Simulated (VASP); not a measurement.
This VASP 6.6.1 run on CSO needs a look.

Contents of run.py:

```python
from ase.calculators.vasp import Vasp
from ase.dft.bandgap import bandgap
from ase.spacegroup import crystal

atoms = crystal(
    ['S', 'O', 'C'],
    basis=[[0.0, 0.0, 0.541004], [0.0, 0.0, 0.991493], [0.0, 0.0, 0.797703]],
    spacegroup=160,
    setting=1,
    cellpar=[6.11573707, 6.11573707, 5.63540753, 90.0, 90.0, 120.0],
    primitive_cell=True,
)
calc = Vasp(
    directory='calc',
    xc='blyp',
    pp='PBE',
    setups='recommended',
    pp_version='54',
    prec='Accurate',
    encut=520,
    ediff=1e-07,
    ismear=0,
    sigma=0.05,
    lreal=False,
    lasph=True,
    nelm=99,
    algo='Normal',
    isif=2,
    lwave=False,
    lcharg=True,
    lelf=True,
    lvhar=True,
    ispin=2,
    magmom=[1.0, 1.0],
    kpts=[7, 7, 7],
    gamma=True,
    nbands=15,
)
atoms.calc = calc

print('energy (eV):', atoms.get_potential_energy())
print('free energy (eV):', atoms.get_potential_energy(force_consistent=True))
print('forces (eV/A):')
print(atoms.get_forces())
print('stress (eV/A^3, Voigt):', atoms.get_stress())
print('Fermi level (eV):', calc.get_fermi_level())
print('moment (muB):', atoms.get_magnetic_moment())
gap, top, bottom = bandgap(calc)
print('band gap (eV):', gap, 'from (spin, k, band)', top, 'to', bottom)
```

Potentials or basis: VASP PAW PBE potentials, release 54 (S, O, C).

Command:

```sh
$ python run.py
```

Output:

```text
Traceback (most recent call last):
  ...
ValueError: Expected length of magmom tag to be 3, i.e. 1 value per atom, but got 2
```

Q: Diagnose the run.

A: The input was rejected before any iteration. The input holds a flaw that was put in on purpose: wrong count of starting moments (ISPIN = 2; MAGMOM = 1.0 1.0).

Timing: the BLYP single point behind this (3 atoms in its input) lasted 2.3 s of wall time on one MPI rank of Intel Xeon Platinum 8559C (Emerald Rapids). The host was shared, so the time is rough.
